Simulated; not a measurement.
Zn2SeS:

```
Se Zn S
1.0
     3.90929    0.00000    0.00000
     0.00000    3.90929    0.00000
     0.00000    0.00000    5.52212
Se Zn S
1 2 1
Cartesian
  0.0000 0.0000 2.7611
  0.0000 1.9546 1.3084
  1.9546 0.0000 4.2137
  1.9546 1.9546 0.0000
```

The cell comes from a database or a generator and needn't be the stable form of this composition.

```yaml
Program: an electronic-structure code
Task: relaxation of cell and atoms
Functional: PBEsol
Dispersion: D3(BJ)
Potentials_or_basis: built-in PAW
Cutoff: "420 eV (not typed: the program's choice for these potentials)"
k_mesh: 7 × 7 × 5
Occupations: fermi-dirac, width 0.05 eV
Spin: no spin polarisation
```

At the start: volume 21.10 Å³/atom.

**Question.** Where does the relaxation end?

**Answer.** It ends after 5 steps and the volume is 20.13 Å³/atom (-4.6 %); space group P-4m2 (No. 115, to 0.05 Å).

Step by step:
```csv
step,energy change (eV),largest force (eV/Å),volume (Å³)
1,0.0000,0.0054,84.39
2,-0.0372,0.0629,81.73
3,-0.0422,0.0002,80.43
4,-0.0422,0.0001,80.54
5,-0.0408,0.0001,80.54
```

Final structure:
```
Se Zn S
1.0
     3.84805    0.00000    0.00000
     0.00000    3.84805    0.00000
     0.00000    0.00000    5.43883
Se Zn S
1 2 1
Direct
  0.00000 0.00000 0.50000
  0.00000 0.50000 0.23640
  0.50000 0.00000 0.76360
  0.50000 0.50000 0.00000
```

Caveat: the plane-wave basis is chosen anew once the cell has moved, so the energies of steps on either side of that aren't comparable; the PAW data sets come from PBE, with cores solved anew for the run's functional, which leaves a small shift of forces and pressure.

The PBEsol+D3(BJ) cell relaxation behind this (4 atoms in its input) took 6.3 s of wall time on 2 threads of AMD EPYC 9R45 (Zen 5), with a peak memory of 0.45 GiB. Launch command: `dft run input.yaml --threads 2 --pin off --max-ram 5632MiB --backend cpu --events-out ev --progress --plain --runs-dir out`. The host was shared, and the program was a development build.
